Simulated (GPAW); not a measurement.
# AgO (F-43m) in GPAW: electron localisation function with revPBE

Aim: the electron localisation function of AgO with revPBE.

Everything below comes from runs of GPAW 26.7.0. Logs are shortened: lines on timing, memory, paths and dates and some standing lists are left out, and cuts for length are marked. The log counts tension as positive stress, the text compression.

## 1. Starting point

Symmetry: F-43m, No. 216, cubic system. Conventional cell: a = 4.816 Å, b = 4.816 Å, c = 4.816 Å, α = 90.00°, β = 90.00°, γ = 90.00°. Around Ag (site symmetry -43m) lie 4 O at 2.09 Å. Around O (site symmetry -43m) lie 4 Ag at 2.09 Å.

## 2. Electron localisation function, revPBE

run.py reads:

```python
from ase import Atoms
from ase.dft.bandgap import bandgap
from ase.io import write
from ase.units import Bohr, GPa
from gpaw import GPAW, PW
from gpaw.elf import elf_from_dft_calculation

atoms = Atoms(['Ag', 'O'],
              cell=[[0.0, 2.408, 2.408],
                    [2.408, 0.0, 2.408],
                    [2.408, 2.408, 0.0]],
              scaled_positions=[[0.0, 0.0, 0.0],
                                [0.75, 0.75, 0.75]],
              pbc=True)

calc = GPAW(mode=PW(680),
            xc='revPBE',
            kpts={'size': (6, 6, 6), 'gamma': True},
            occupations={'name': 'fermi-dirac', 'width': 0.01},
            setups={'Ag': '11'},
            nbands=-11,
            convergence={'density': 1e-05, 'energy': 1e-05},
            maxiter=150,
            txt='gpaw.txt')
atoms.calc = calc
energy = atoms.get_potential_energy()
forces = atoms.get_forces()
stress = atoms.get_stress()
calc.write('gs.gpw')
write('result.traj', atoms)
print(f'Energy: {energy:.6f} eV')
print('Forces (eV/A):')
print(forces.round(4))
print('Stress (GPa):', (stress / GPa).round(3))
print('Fermi level:', round(calc.get_fermi_level(), 4), 'eV')
print(f'Gap: {bandgap(calc)[0]:.4f} eV, direct: {bandgap(calc, direct=True)[0]:.4f} eV')

# fields on the real-space grid
write('density.cube', atoms, data=calc.get_pseudo_density() * Bohr**3)
write('potential.cube', atoms, data=calc.get_electrostatic_potential())
write('elf.cube', atoms, data=elf_from_dft_calculation(calc).data)
```

Potentials or basis: the program's PAW data sets (release 1.2.1) made for this functional, other valence, pw.

Run with:

```
> OMP_NUM_THREADS=1 python run.py
```

gpaw.txt:

```text
__  _  _
 | _ |_)|_||  |
 |__||  | ||/\| - 26.7.0

Input parameters:
  mode=PW(ecut=680.0),
  convergence={'density': 1e-05, 'energy': 1e-05},
  kpts=MonkhorstPack(size=(6, 6, 6), gamma=True),
  maxiter=150,
  nbands=-11,
  occupations=Occupations(name='fermi-dirac', width=0.01),
  setups={'Ag': '11'},
  xc=XC(name='revPBE')

Diagonalizing LCAO Hamiltonian
Converting LCAO to pw mode

                   O

       Ag

Atoms  # Å, Bohr magnetons
|   | symbol |        x |        y |        z |    initial magnetic moments |
|---|--------|----------|----------|----------|-----------------------------|
| 0 |     Ag | 0.000000 | 0.000000 | 0.000000 | ( 0.0000,  0.0000,  0.0000) |
| 1 |      O | 3.612000 | 3.612000 | 3.612000 | ( 0.0000,  0.0000,  0.0000) |

Unit cell  # Å
| periodic |        x |        y |        z |  lengths |    angles |
|----------|----------|----------|----------|----------|-----------|
|      yes | 0.000000 | 2.408000 | 2.408000 | 3.405426 | 60.000000 |
|      yes | 2.408000 | 0.000000 | 2.408000 | 3.405426 | 60.000000 |
|      yes | 2.408000 | 2.408000 | 0.000000 | 3.405426 | 60.000000 |

Number of symmetries: 24
Symmetry operations  # r_c * U_cc + t_c -> r_c
|    | kind |            matrix            |
|----|------|------------------------------|
|  0 |  E   |  1, 0, 0,  0, 1, 0,  0, 0, 1 |
|  1 |  σ   |  1, 0, 0,  0, 0, 1,  0, 1, 0 |
|  2 |  σ   |  1, 0,-1,  0, 1,-1,  0, 0,-1 |
|  3 |  C3  |  1, 0,-1,  0, 0,-1,  0, 1,-1 |
|  4 |  C3  |  1,-1, 0,  0,-1, 1,  0,-1, 0 |
|  5 |  σ   |  1,-1, 0,  0,-1, 0,  0,-1, 1 |
|  6 |  σ   |  0, 1, 0,  1, 0, 0,  0, 0, 1 |
|  7 |  C3  |  0, 1, 0,  0, 0, 1,  1, 0, 0 |
|  8 |  C2  |  0, 1,-1,  1, 0,-1,  0, 0,-1 |
|  9 |  S4  |  0, 1,-1,  0, 0,-1,  1, 0,-1 |
| 10 |  C3  |  0, 0, 1,  1, 0, 0,  0, 1, 0 |
| 11 |  σ   |  0, 0, 1,  0, 1, 0,  1, 0, 0 |
| 12 |  S4  |  0, 0,-1,  1, 0,-1,  0, 1,-1 |
| 13 |  C3  |  0, 0,-1,  0, 1,-1,  1, 0,-1 |
| 14 |  S4  |  0,-1, 1,  1,-1, 0,  0,-1, 0 |
| 15 |  C2  |  0,-1, 1,  0,-1, 0,  1,-1, 0 |
| 16 |  C3  |  0,-1, 0,  1,-1, 0,  0,-1, 1 |
| 17 |  S4  |  0,-1, 0,  0,-1, 1,  1,-1, 0 |
| 18 |  S4  | -1, 1, 0, -1, 0, 1, -1, 0, 0 |
| 19 |  C3  | -1, 1, 0, -1, 0, 0, -1, 0, 1 |
| 20 |  C3  | -1, 0, 1, -1, 1, 0, -1, 0, 0 |
| 21 |  S4  | -1, 0, 1, -1, 0, 0, -1, 1, 0 |
| 22 |  σ   | -1, 0, 0, -1, 1, 0, -1, 0, 1 |
| 23 |  C2  | -1, 0, 0, -1, 0, 1, -1, 1, 0 |

BZ-sampling:
  Number of BZ points: 216
  Number of IBZ points: 16

  Monkhorst-Pack size: [6, 6, 6]
  Monkhorst-Pack shift: [0.08333333333333333, 0.08333333333333333, 0.08333333333333333]

K-points  # in reciprocal-cell coordinates
|     |                                coordinates |     weight |
|-----|--------------------------------------------|------------|
|   0 | (  0.00000000,   0.00000000,   0.00000000) | 0.00462963 |
|   1 | (  0.16666667,   0.16666667,   0.00000000) | 0.02777778 |
|   2 | (  0.16666667,   0.16666667,   0.16666667) | 0.03703704 |
|   3 | (  0.33333333,   0.16666667,   0.16666667) | 0.05555556 |
|   4 | (  0.33333333,   0.33333333,  -0.33333333) | 0.05555556 |
|   5 | (  0.33333333,   0.33333333,   0.00000000) | 0.02777778 |
|   6 | (  0.33333333,   0.33333333,   0.16666667) | 0.11111111 |
|   7 | (  0.33333333,   0.33333333,   0.33333333) | 0.03703704 |
|   8 | (  0.50000000,   0.33333333,  -0.33333333) | 0.11111111 |
|   9 | (  0.50000000,   0.33333333,  -0.16666667) | 0.05555556 |
| ... |                                            |            |
|  15 | (  0.50000000,   0.50000000,   0.50000000) | 0.01851852 |

Plane wave coefficients: 1158
Cutoff: 680.0 eV

Spin-components: 1 (collinear spins)
Bands:           19
Projectors:      11
Spin-degeneracy: 2
Datatype:        complex128

Parallelization:
  kpt:    1
  domain: 1
  band:   1

Density:
  Valence electrons: 17.0
  Components: 1
  Grid points: [21 21 21]
  Charge: 0.0  # |e|

Potential:
  Grid points: [21 21 21]

species:
  Ag:
    name:    Silver
    Z:       47.0
    valence: 11
    core:    36
    charge:  0.0  # [|e|]
    compensation charges:
      type: gauss
      rc: 0.41  # [Å]
      lmax: 2
    cutoffs:
      filter: 2.31  # [Å]
      core: 2.78  # [Å]
    projectors
    | kind |    occ | energy [eV] | rcut [Å] |
    |------|--------|-------------|----------|
    |   5s |  1.000 |      -4.283 |    1.296 |
    |   5p |  0.000 |      -0.712 |    1.296 |
    |   4d | 10.000 |      -7.382 |    1.296 |
    |    s |        |      22.929 |    1.296 |
    |    p |        |      26.500 |    1.296 |
    |    d |        |      19.829 |    1.296 |

    Using partial waves for Ag as LCAO basis

  O:
    name:    Oxygen
    Z:       8.0
    valence: 6
    core:    2
    charge:  0.0  # [|e|]
    compensation charges:
      type: gauss
      rc: 0.21  # [Å]
      lmax: 2
    cutoffs:
      filter: 1.17  # [Å]
      core: 0.83  # [Å]
    projectors
    | kind |    occ | energy [eV] | rcut [Å] |
    |------|--------|-------------|----------|
    |   2s |  2.000 |     -23.998 |    0.688 |
    |   2p |  4.000 |      -8.969 |    0.598 |
    |    s |        |       3.214 |    0.688 |
    |    p |        |      18.243 |    0.598 |
    |    d |        |       0.000 |    0.619 |

    Using partial waves for O as LCAO basis

Reference energy: -146646.391774  # eV

eigensolver:
  PPCG
  Converge bands: occupied
  niter=2

density mixing:
  MSR1-Mixer
  Pratt-step length: 0.05
  Maximum mixing coefficient: 0.75
  Old densities: 10
  SVD Regularization: 0.005
  Good broyden scale: 1.0
  Trust region scale: 1.0
  Backstep threshold: 4.0
  History deletion threshold: 6.0
  Fourier metric: weight=20.0, sigma=0.015

occupation numbers:
  Fermi-Dirac:
    width: 0.0100  # eV

poisson solver:
  ecut: 5440.0  # eV

xc functional:
  name: revPBE with 2 nearest neighbor stencil

convergence criteria:
- Maximum integral of absolute [dens]ity change: 1e-05 electrons / valence electron
- Maximum [total energy] change in last 3 cyles: 1e-05 eV / valence electron
- Maximum integral of absolute [eigenst]ate change: 4e-08 eV^2 / valence electron
maximum number of iterations: 150

SCF iterations
|iter     | |      energy | eigst |  dens |
|---------|-|-------------|-------|-------|
|iter:   1| |   -8.385550 | +0.07 |       |
|iter:   2| |   -7.623767 | -2.06 | -0.92 |
|iter:   3| |   -6.296537 | -1.52 | -1.00 |
|iter:   4| |   -6.281034 | -3.49 | -1.66 |
|iter:   5| |   -6.276874 | -3.37 | -1.87 |
|iter:   6| |   -6.276766 | -5.22 | -2.86 |
|iter:   7| |   -6.276814c| -5.57 | -3.22 |
|iter:   8| |   -6.276812c| -7.31 | -3.93 |
|iter:   9| |   -6.276812c| -7.84c| -4.48 |
|iter:  10| |   -6.276812c| -7.91c| -4.99 |
|iter:  11| |   -6.276812c| -9.10c| -5.89c|

Converged in 11 steps
Energy contributions relative to reference atoms: (reference = -146646.391774)

Energy contributions:
  Kinetic:          15.105927
  Coulomb:         -14.213948
  Zero:              0.311809
  External:          0.000000
  Xc:               -7.480280
  Entropy:          -0.000640
  Spinorbit:         0.000000
  ----------------------------
  Free energy:      -6.277132
  Extrapolated:     -6.276812

dipole moment: (-12.197402, -12.197402, -12.197402)  # |e|*Ang

Fermi level: 4.996
Eigenvalues  # (at kpt = [0.000, 0.000, 0.000])
| band index |      eig [eV] | occ [0-2] |
|------------|---------------|-----------|
|          0 |       -13.533 |     2.000 |
|          1 |        -1.084 |     2.000 |
|          2 |        -1.084 |     2.000 |
|          3 |        -1.084 |     2.000 |
|          4 |         1.649 |     2.000 |
|          5 |         1.649 |     2.000 |
|          6 |         5.350 |     0.000 |
|          7 |         5.868 |     0.000 |
|          8 |         5.868 |     0.000 |
|          9 |         5.868 |     0.000 |
|         10 |        19.316 |     0.000 |
|         11 |        19.316 |     0.000 |
|         12 |        19.316 |     0.000 |
|         13 |        24.202 |     0.000 |
|        ... |               |           |
|         18 |        28.108 |     0.000 |

No gap
No difference between direct/indirect transitions

Forces  # eV/Ang
|       x |       y |       z |
|---------|---------|---------|
| 0.00000 | 0.00000 | 0.00000 |  # Ag   0
| 0.00000 | 0.00000 | 0.00000 |  # O    1

Stress tensor  # eV/Ang^3
|         x |         y |         z |
|-----------|-----------|-----------|
| -0.151598 |  0.000000 |  0.000000 |
|  0.000000 | -0.151598 | -0.000000 |
|  0.000000 | -0.000000 | -0.151598 |

# Writing to gs.gpw (mode='')
```

It took 10 s on 1 thread of Arm Neoverse V1, shared host; peak memory 0.14 GiB.

Results:

* Free energy: -6.2771 eV
* Pressure: 24.3 GPa
* Band gap on the k mesh: none (metal or under the smearing width)

Caveat: the k mesh is coarse (spacing up to 0.38 Å⁻¹), so the values aren't converged; the cutoff is short for stress and forces, so pressures can be off by a GPa or more; so large a pressure means that the cell lies far from this level's equilibrium, or that cutoff or potentials fall short; an odd number of electrons without spin polarisation forces a metal; a magnetic or distorted state may lie lower.
